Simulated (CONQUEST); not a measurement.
The system is Bi.

```
Bi
1.0
     4.53500    0.00000    0.00000
     0.00000    7.85485    0.00000
     0.00000    0.00000   11.81400
Bi
12
Direct
  0.00000 0.00000 0.23400
  0.00000 0.33333 0.90067
  0.00000 0.66667 0.56733
  0.50000 0.16667 0.56733
  0.50000 0.50000 0.23400
  0.50000 0.83333 0.90067
  0.00000 0.00000 0.76600
  0.00000 0.33333 0.43267
  0.00000 0.66667 0.09933
  0.50000 0.16667 0.09933
  0.50000 0.50000 0.76600
  0.50000 0.83333 0.43267
```

* Program: CONQUEST 1.3
* Task: single point
* Functional: PBE
* Potentials or basis: PseudoDojo NC PBE, DZP, grid cutoff 120 Ha
* k mesh: 6 × 4 × 3
* Occupations: fermi-dirac, width 0.05 eV
* Spin: no spin polarisation

On this cell: pressure 2.6 GPa; largest force 0.328 eV/Å; band gap on the k mesh 0.17 eV.

The same run follows on a disturbed copy (atoms moved at random, drawn with an rms of 0.05 Å):

```
Bi
1.0
     4.53500    0.00000    0.00000
     0.00000    7.85485    0.00000
     0.00000    0.00000   11.81400
Bi
12
Direct
  0.01609 0.00076 0.22909
  0.01609 0.33409 0.89575
  0.01609 0.66743 0.56242
  0.51609 0.16743 0.56242
  0.51609 0.50076 0.22909
  0.51609 0.83409 0.89575
  0.00316 0.33227 0.43232
  0.00316 0.66560 0.09898
  0.00316 0.99893 0.76565
  0.50316 0.16560 0.09898
  0.50316 0.49893 0.76565
  0.50316 0.83227 0.43232
```

**Question.** What does the disturbed cell give?

**Answer.** The energy moves by +15.4 meV/atom; pressure 3.3 GPa; largest force 0.666 eV/Å; band gap on the k mesh none (metal or under the smearing width).

Forces on the atoms (eV/Å):
```
Bi  -0.231 -0.042  0.623
Bi  -0.228 -0.039  0.624
Bi  -0.229 -0.039  0.613
Bi  -0.229 -0.039  0.613
Bi  -0.231 -0.042  0.623
Bi  -0.228 -0.039  0.624
Bi   0.227  0.043 -0.625
Bi   0.228  0.042 -0.615
Bi   0.227  0.038 -0.624
Bi   0.228  0.042 -0.615
Bi   0.227  0.038 -0.624
Bi   0.227  0.043 -0.625
```

Stress tensor (GPa, compression positive):
```
 3.44  0.57 -0.92
 0.57  3.14 -0.21
-0.92 -0.21  3.27
```

Caveats: the box holds several primitive cells, so bands are folded and the points are those of the box's own zone; the basis of atomic orbitals isn't converged, which shifts pressures, moduli and gaps; spin-orbit coupling is left out, which as a rule narrows the gap of such compounds by several tenths of an eV (some runs); an odd mesh through Γ misses points on the zone boundary, where band edges often lie (some runs); spin-orbit coupling is left out, which moves the levels of the heavy elements (some runs).

Time and hardware: two timed runs behind this (PBE single point) took 2.4 min of wall time each, on one thread of AMD EPYC 7R13 (Zen 3). Launch command: `Conquest`. The hosts were shared with other jobs, which can slow a run.
